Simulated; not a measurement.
SrAs2Ru2:

```
Ru Sr As
1.0
    -2.08740    2.08740    5.70048
     2.08740   -2.08740    5.70048
     2.08740    2.08740   -5.70048
Ru Sr As
2 1 2
Cartesian
  0.0000 2.0874 2.8502
  2.0874 0.0000 2.8502
  0.0000 0.0000 0.0000
  0.0000 0.0000 4.0676
  0.0000 0.0000 7.3334
```

The cell is a database's computed one.

* Program: an electronic-structure code
* Task: relaxation of cell and atoms
* Functional: BLYP
* Dispersion: D3(BJ)
* Potentials or basis: built-in PAW
* Cutoff: 420 eV (not typed: the program's choice for these potentials)
* k mesh: 9 × 9 × 9
* Occupations: fermi-dirac, width 0.05 eV
* Spin: no spin polarisation

At the start: volume 19.87 Å³/atom.

**Question.** Where does the relaxation end?

**Answer.** It ends after 7 steps and the volume is 19.01 Å³/atom (-4.3 %); space group I4/mmm (No. 139, to 0.05 Å).

Step by step:
```csv
step,energy change (eV),largest force (eV/Å),volume (Å³)
1,0.0000,0.6832,99.35
2,-0.0467,0.3976,93.98
3,-0.0728,0.0991,95.87
4,-0.0760,0.0041,95.57
5,-0.0771,0.0199,95.11
6,-0.0772,0.0051,95.05
7,-0.0765,0.0051,95.05
```

Final structure:
```yaml
crystal:
  lattice:
    - [-2.10072, 2.10072, 5.38469]
    - [2.10072, -2.10072, 5.38469]
    - [2.10072, 2.10072, -5.38469]
  atoms:
    - { symbol: Ru, position: [0.75000, 0.25000, 0.50000] }
    - { symbol: Ru, position: [0.25000, 0.75000, 0.50000] }
    - { symbol: Sr, position: [0.00000, 0.00000, 0.00000] }
    - { symbol: As, position: [0.36423, 0.36423, 0.00000] }
    - { symbol: As, position: [0.63577, 0.63577, 0.00000] }
```

Caveat: the plane-wave basis is chosen anew once the cell has moved, so the energies of steps on either side of that aren't comparable; the PAW data sets come from PBE, with cores solved anew for the run's functional, which leaves a small shift of forces and pressure.

Time and hardware: the BLYP+D3(BJ) cell relaxation behind this (5 atoms in its input) needed 27 s of wall time on 2 threads of Intel Xeon 6975P-C (Granite Rapids), with a peak memory of 0.62 GiB. The command was `dft run input.yaml --threads 2 --pin off --max-ram 5632MiB --backend cpu --events-out ev --progress --plain --runs-dir out`. The host was shared with other jobs. The program was a development build.
